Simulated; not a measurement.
# LiPb (R-3m) in the unnamed code: single point with LDA

Aim: the single point of LiPb with LDA.

All numbers are computed with the unnamed code; they aren't measurements. Logs are shortened: lines on timing, memory, paths and dates and some standing lists are left out, and cuts for length are marked.

## (1) The cell of the first run

Symmetry: R-3m, No. 166, trigonal system. The conventional cell has a = 4.987 Å, b = 4.987 Å, c = 6.188 Å, α = 90.00°, β = 90.00°, γ = 120.00°. Pb (site symmetry -3m) has 8 Li at 3.06 to 3.09 Å as nearest neighbours. Around Li (site symmetry -3m) lie 8 Pb at 3.06 to 3.09 Å.

## (2) Single point, LDA (the cell as VASP's run set it)

Contents of input.yaml:

```yaml
crystal:
  lattice:
    - [3.54184276, 0.0, 0.0]
    - [0.0309346345, 3.5417076651, 0.0]
    - [0.0309346345, 0.0306656195, 3.5415749046]
  atoms:
    - { symbol: Pb, position: [0.0, 0.0, 0.0] }
    - { symbol: Li, position: [0.5, 0.5, 0.5] }
kpoints:
  mp_grid: { grid: [8, 8, 8] }
scf:
  occupations: { method: gaussian, width: 0.1 }
hamiltonian:
  xc: lda
  pseudopotentials: { kind: all_electron, lapw: { basis_error: 0.001 } }
output:
  forces: true
  stress: true
  eigenvalues: true
```

Potentials or basis: all-electron LAPW, scalar-relativistic.

Started as:

```sh
dft run input.yaml --threads 1 --pin off --max-ram 3072MiB --backend cpu --events-out ev --progress --plain --runs-dir out
```

Log:

```text
Warning: RAYON_NUM_THREADS=1 ignored (pool sized by the plan → 1); use --threads N
LAPW: plane waves up to 6.268 Å⁻¹, error target 1.0e-3 eV per atom; small_component_spin mean_spin; Li in spheres of 1.287 Å, 3 of its electrons in bands, Dirac shells []; Pb in spheres of 1.771 Å, 36 of its electrons in bands, Dirac shells [] (how accurate: hamiltonian.pseudopotentials.lapw.basis_error, Limitations)
Engine: dft, x86_64-unknown-linux-gnu
Pseudopotentials: kind: all_electron
Pseudopotential: Pb, LAPW, valence charge 36, lapw/all_electron/scalar/gaussian/Pb, Koelling and Harmon's equation, gaussian nucleus
Pseudopotential: Li, LAPW, valence charge 3, lapw/all_electron/scalar/gaussian/Li, Koelling and Harmon's equation, gaussian nucleus
Functional definition: SPW92
  exchange = slater_x
  correlation = pw_c
Crystal: 2 atoms, lattice volume = 44.426 Å³
Basis set: ecut = 149.6677336803657 eV, 179 PW (Γ), exchange–correlation at level 2
Bands: 24, of which v1, the nominal top of the filled ones, is band 20 counted from 1 (19 counted from 0)
Symmetry: 12 space group operations
Space group: R-3m (ITA 166), of the structure as read, at distance tolerance 3.5e-5 Å
k-points: 65 of 512
Non-local potential: Pb, projectors of the file, none
Non-local potential: Li, projectors of the file, none
Initial density: superposition of atomic densities (chi_scale 0.1, normalization cell, long waves kept (reshape's long-wave potential 0.00 eV rms))
Initial wavefunctions: plane waves of lowest kinetic energy (no species holds an atomic orbital)
Functional: x = slater, c = lda
iter 1 solved again at ethr=6.92e-6 eV; its pass at ethr=1.00e-1 eV (dr2=2.70e-3 eV) is discarded
SCF iter   1: F=—  HF=-567965.075988 eV  |F-HF|=—  |Δ(HF+E_count)|=         —  Δρ=2.99e-3  dr2=2.70e-3  ethr=6.92e-6  ⟨swp⟩=3.8  Hψ=10737  notcnv=0
preconditioner: auto → Kerker (q_TF=auto, 2.670 Å⁻¹)  [metal: Δε(μ)=0.022 eV  Ē_g=17.301 eV  σ=0.100 eV  W_gap=0.12  n_scr=18 (ndim 8)  ℏωp=21.6 eV  f_vac=0.000  D(μ)=1.39/eV (n_scr^D=6)]
SCF iter   2: F=—  HF=-567965.025213 eV  |F-HF|=—  |Δ(HF+E_count)|=   5.08e-2  Δρ=1.72e-3  dr2=1.68e-3  ethr=6.91e-6  ⟨swp⟩=3.0  Hψ=4822  notcnv=0
SCF iter   3: F=—  HF=-567965.022508 eV  |F-HF|=—  |Δ(HF+E_count)|=   2.70e-3  Δρ=1.27e-3  dr2=1.09e-3  ethr=4.31e-6  ⟨swp⟩=2.0  Hψ=4524  notcnv=0
SCF iter   4: F=—  HF=-567965.022249 eV  |F-HF|=—  |Δ(HF+E_count)|=   2.59e-4  Δρ=8.36e-4  dr2=5.72e-4  ethr=2.78e-6  ⟨swp⟩=2.0  Hψ=4524  notcnv=0
SCF iter   5: F=—  HF=-567965.022160 eV  |F-HF|=—  |Δ(HF+E_count)|=   8.91e-5  Δρ=3.84e-4  dr2=1.47e-4  ethr=1.47e-6  ⟨swp⟩=2.0  Hψ=4524  notcnv=0
iter 6 solved again at ethr=1.77e-8 eV; its pass at ethr=3.78e-7 eV (dr2=6.92e-6 eV) is discarded
SCF iter   6: F=—  HF=-567965.022128 eV  |F-HF|=—  |Δ(HF+E_count)|=   3.26e-5  Δρ=8.29e-5  dr2=6.91e-6  ethr=1.77e-8  ⟨swp⟩=2.0  Hψ=7683  notcnv=0
SCF iter   7: F=—  HF=-567965.022127 eV  |F-HF|=—  |Δ(HF+E_count)|=   9.79e-7  Δρ=3.74e-5  dr2=1.14e-6  ethr=1.77e-8  ⟨swp⟩=2.0  Hψ=4524  notcnv=0
SCF iter   8: F=-567965.022127 eV  HF=-567965.022127 eV  |F-HF|=2.33e-9  |Δ(HF+E_count)|=   1.76e-8  Δρ=7.46e-6  dr2=3.59e-8  ethr=2.92e-9  ⟨swp⟩=2.0  Hψ=4524  notcnv=0
SCF 1 converged in 8 iterations: F = -567965.022127 eV  dr2 = 3.59e-8
SCF converged after 8 iterations
Free energy (F): -567965.022127 eV
Harris-Foulkes:  -567965.022127 eV  (|F-HF|=2.33e-9)
Internal energy: -567965.015045 eV  (E = F + TS)
E sigma→0 (E₀):  -567965.018586 eV
Entropy (-TS):   -0.007082 eV (-3.541 meV/atom)
Fermi energy:    10.976402 eV
--- Per-component energies (eV) ---
  E_band       = -2414.670204
  E_kinetic    = 654629.802886
  E_xc         = -10322.077469
  E_electrostatic = -1212272.740463  (all electrons and nuclei)
  E_smearing   = -0.007082  (= −TS)
  E_closure    = 0.000000  (closes the sum)
  E_atoms      = -567958.114847  (free atoms, spherical and without spin; not in F)
  Σ components = -567965.022127   (vs F -567965.022127, Δ=0.00e0)
  Basis errors (estimates in eV, not in F): energy 1.2e-4 per atom: plane waves 1.2e-4 (8.3e-5 summed), levels above the bands 0.0e0, relativity 4.4e-9, radial functions 7.8e-6, core shells 6.7e-10; eigenvalues (radial functions only) 3.3e-6; not estimated: angular momenta, meshes, grids; target (lapw.basis_error) 1.0e-3; muffin-tin radii Li 1.287 Å, Pb 1.771 Å
--- Forces (eV/Å), atoms counted from 1 ---
  atom   1  Pb     0.00000000     0.00000000     0.00000000
  atom   2  Li    -0.00000000    -0.00000000     0.00000000
  max |Σ_I F_I| component: 3.29e-32 eV/Å
--- Stress (GPa, compression-positive) ---
       -2.321082      -0.064652      -0.064095
       -0.064652      -2.319952      -0.063537
       -0.064095      -0.063537      -2.318852
  P = ⅓ Tr σ = -2.3200 GPa (-23.200 kbar)
--- Band table (eV; the first three rows and the last of 65) ---
  k-point 0: bands = ["-128.3920", "-117.5319", "-117.5304", "-117.5304", "-117.5294", "-117.5288", "-117.5288", "-117.5285", "-70.0811", "-70.0807", "-70.0807", "-34.6394", "-5.7388", "-5.7388", "-5.4944", "-5.4944", "-5.4913", "0.5431", "13.2611", "13.2611", "13.3566", "16.4911", "17.6075", "17.6075"]
  k-point 1: bands = ["-128.3920", "-117.5319", "-117.5304", "-117.5304", "-117.5294", "-117.5288", "-117.5288", "-117.5285", "-70.0812", "-70.0808", "-70.0807", "-34.6392", "-5.7367", "-5.7067", "-5.5058", "-5.5039", "-5.4922", "0.6951", "11.8062", "13.4737", "13.5372", "16.7383", "17.7407", "19.1526"]
  k-point 2: bands = ["-128.3920", "-117.5319", "-117.5304", "-117.5304", "-117.5294", "-117.5288", "-117.5288", "-117.5285", "-70.0816", "-70.0809", "-70.0807", "-34.6388", "-5.7316", "-5.6298", "-5.5333", "-5.5310", "-5.4899", "1.1266", "9.6144", "14.0833", "14.1432", "16.8404", "18.1401", "20.9498"]
  k-point 64: bands = ["-128.3919", "-117.5319", "-117.5304", "-117.5304", "-117.5294", "-117.5288", "-117.5288", "-117.5285", "-70.0824", "-70.0819", "-70.0819", "-34.6356", "-5.6623", "-5.6623", "-5.6613", "-5.3660", "-5.3660", "5.1924", "10.3980", "10.5012", "10.5012", "13.5475", "13.6482", "13.6482"]
```

Run time: 11 s. Hardware: 1 thread of AMD EPYC 7R43 (Zen 3), shared host; peak memory 0.35 GiB.

Results:

| Item | Value |
| --- | --- |
| Free energy | -567965.0221 eV |
| Pressure | -2.3 GPa |
| Band gap on the k mesh | none (metal or under the smearing width) |
